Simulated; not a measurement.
Computed with an electronic-structure code, not measured. Plane-wave DFT: an element X is put into a periodic supercell of the crystal below and the atoms relax. X is one of the candidates, and is told by the neutral defect's formation energy over the elements (uncorrected), its moments where the run had spin, and its relaxed neighbours, eight at most.

```
cell
1.0
     3.1302    0.0000    0.0000
    -1.5651    2.7108    0.0000
     0.0000    0.0000    5.0180
Al N
2 2
Direct
  0.6667 0.3333 0.4992
  0.3333 0.6667 0.9992
  0.6667 0.3333 0.8808
  0.3333 0.6667 0.3808
```

- host atoms in supercell: 36
- functional: PBE
- wave cutoff: 420 eV
- k mesh: 2, 2, 2
- k shift: 0.5, 0.5, 0.5 mesh steps
- gaussian smearing: 0.02 eV
- start displacement: 0 angstrom
- electrons started on: no chosen atoms
- candidate elements: C, Na, Cl, Ti, Cu, Hf
- found formation energy: 1.633 eV
- found moment change of cell: 1 muB
- found absolute moment of cell: 1.08 muB
- found largest move from host sites: 0.108 angstrom
- found added atom moment: 0.6 muB

```csv
supercell vector,supercell times a (host cell vectors),supercell times b (host cell vectors),supercell times c (host cell vectors)
A,-1,1,1
B,-1,-2,1
C,2,1,1
```

```tsv
change element	change kind	change place a (host cell vectors)	change place b (host cell vectors)	change place c (host cell vectors)
X	on Al	-0.3333	-0.6667	1.4992
```

```json
{"found neighbour element": "N", "found neighbour distance (angstrom)": "1.99"}
{"found neighbour element": "N", "found neighbour distance (angstrom)": "1.99"}
{"found neighbour element": "N", "found neighbour distance (angstrom)": "1.99"}
{"found neighbour element": "N", "found neighbour distance (angstrom)": "2.044"}
```

**Question.** Which element is X?

**Answer.** Ti.

Caveats: the atoms kept the symmetry of the start, so a distorted state could lie lower; the supercell is small.

Run times: 5 timed runs behind this took 0.78 to 17 s of wall time each (median 2.1 s), on 8 threads of Intel Xeon Platinum 8488C (Sapphire Rapids). For example: PBE cell relaxation (4 atoms), 1.4 s; PBE single point (36 atoms), 2.1 s; PBE phonon run, 6 s; PBE relaxation (36 atoms), 17 s. Launch command: `dft run input.yaml --threads 8 --pin off --max-ram 16384MiB --backend cpu --events-out ev --progress --plain --runs-dir out`. This isn't a like-for-like benchmark. The machines were shared, so the times are rough. The program was a development build.
